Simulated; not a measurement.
PdPt:

```
CELL_PARAMETERS angstrom
1.38340 0.79871 4.56037
-1.38340 0.79871 4.56037
0.00000 -1.59741 4.56037
ATOMIC_POSITIONS crystal
Pt 0.50000 0.50000 0.50000
Pd 0.00000 0.00000 0.00000
```

The cell comes from a database or a generator and needn't be the stable form of this composition.

| Item | Value |
| --- | --- |
| Program | unnamed code |
| Task | single point |
| Functional | PBEsol |
| Potentials or basis | built-in PAW |
| Cutoff | 420 eV (not typed: the program's choice for these potentials) |
| k mesh | 11 × 11 × 11 |
| Occupations | fermi-dirac, width 0.05 eV |
| Spin | no spin polarisation |

On this cell: pressure -5.8 GPa; largest force under 0.003 eV/Å; band gap on the k mesh none (metal or under the smearing width).

The same run follows on a disturbed copy (atoms moved at random, drawn with an rms of 0.05 Å):

```xyz
2
Lattice="1.3834 0.7987 4.5604 -1.3834 0.7987 4.5604 0.0000 -1.5974 4.5604" Properties=species:S:1:pos:R:3 pbc="T T T"
Pt    0.0033   -0.0074    6.8658
Pd   -0.0315   -0.0075    0.0033
```

Problem. What does the disturbed cell give?

Solution. The energy (extrapolated to zero smearing) moves by +2.0 meV/atom; pressure -5.7 GPa; largest force 0.249 eV/Å; band gap on the k mesh none (metal or under the smearing width).

Forces in eV/Å, atoms in the order of the input:
```
Pt  -0.088  0.000 -0.232
Pd   0.088  0.000  0.232
```

Stress tensor (GPa, compression positive):
```
-5.20 -0.04  0.06
-0.04 -5.20 -0.03
 0.06 -0.03 -6.65
```

Caveats: the PAW data sets come from PBE, with cores solved anew for the run's functional, which leaves a small shift of forces and pressure.

Of two timed runs behind this (PBEsol single point; inputs of 2 atoms), the shorter took 4 s of wall time and the longer 38 s, on one thread of Intel Xeon at 2.3 GHz. Launch command: `dft run input.yaml --threads 1 --pin off --max-ram 3584MiB --backend cpu --events-out ev --progress --plain --runs-dir out`. The hosts were shared with other jobs. The program was a development build.
